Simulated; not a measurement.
From the elastic tensor of ScAl₃ at 3 GPa (stress–strain coefficients) to moduli and sound speeds

Computed with an electronic-structure code, DFT PBE, scalar-relativistic, plane waves, PAW. Plane waves to 420 eV; Γ-centred k mesh 10×10×10; Fermi-Dirac smearing of 0.15 eV. No spin polarisation.

It takes space group Pm-3m (No. 221, cubic). The conventional cell has a = 4.064 Å, b = 4.064 Å, c = 4.064 Å, α = 90.00°, β = 90.00°, γ = 90.00°. Sc (site symmetry m-3m) has 12 Al at 2.87 Å as nearest neighbours. Around Al (site symmetry 4/mmm) lie 4 Sc at 2.87 Å and 8 Al at 2.87 Å.

In a metal, frequencies and elastic constants depend on the k mesh and the smearing, soft modes and shear constants most.

Relaxed-ion constants (GPa, on the Cartesian axes of the calculation):
C11 = 193.9, C12 = 49.8, C13 = 49.8, C22 = 193.9, C23 = 49.8, C33 = 193.9, C44 = 77.5, C55 = 77.5, C66 = 77.5 GPa; the others vanish.

Density 3.115 g/cm³; 4 atoms in 67.11 Å³.

The values that follow are for a polycrystal of randomly turned grains, by Hill's mean where one number stands.

With S = C⁻¹: B_V = (C11+C22+C33+2(C12+C13+C23))/9, G_V = (C11+C22+C33−C12−C13−C23+3(C44+C55+C66))/15, 1/B_R = S11+S22+S33+2(S12+S13+S23), 15/G_R = 4(S11+S22+S33−S12−S13−S23)+3(S44+S55+S66); Hill is their mean. Then v_l = √((B+4G/3)/ρ), v_t = √(G/ρ), v_m = [(2/v_t³+1/v_l³)/3]^(−1/3) and Θ = (ħ/k_B)·v_m·(6π²n/V)^(1/3) for n atoms in the volume V; E = 9BG/(3B+G), ν = (3B−2G)/(2(3B+G)) and A^U = 5G_V/G_R + B_V/B_R − 6.

- Bulk modulus, Voigt / Reuss / Hill: 97.8 / 97.8 / 97.8 GPa
- Shear modulus, Voigt / Reuss / Hill: 75.4 / 75.3 / 75.3 GPa
- Young's modulus: 180 GPa
- Poisson ratio: 0.194
- Pugh ratio B/G: 1.30
- Universal anisotropy index: 0.01
- Longitudinal and transverse sound speeds: 7978 and 4917 m/s
- Debye temperature from the mean sound speed: 631 K

Whether ScAl3 exists in this form wasn't checked.

Cost: 1 run of about 0.49 core-minutes, on Intel Xeon Platinum 8488C (Sapphire Rapids) (shared hosts).

ScAl₃ at this pressure is stiff in shear relative to its resistance to compression, with a Pugh ratio of 1.30 and a Poisson ratio of 0.194, both unusual for an aluminium-rich close-packed metal. C12 lies well below C44, whereas central forces alone would put it above C44 under compression. This points to angular, partly covalent bonding, probably from hybridisation between Sc 3d and Al 3p states, which penalises changes of bond angle as well as of bond length. The near-isotropy doesn't contradict this: it means only that the two independent cubic shears happen to cost almost the same, not that the bonding is non-directional.

The tensor is positive definite, so the crystal resists every small homogeneous strain at this pressure; phonon instabilities at finite wavevector remain untested. The low Pugh ratio agrees with the known brittleness of the compound, but it is only an empirical indicator, since fracture and plasticity depend on cleavage energies, planar-fault energies and dislocation mobility, which elastic constants don't determine.
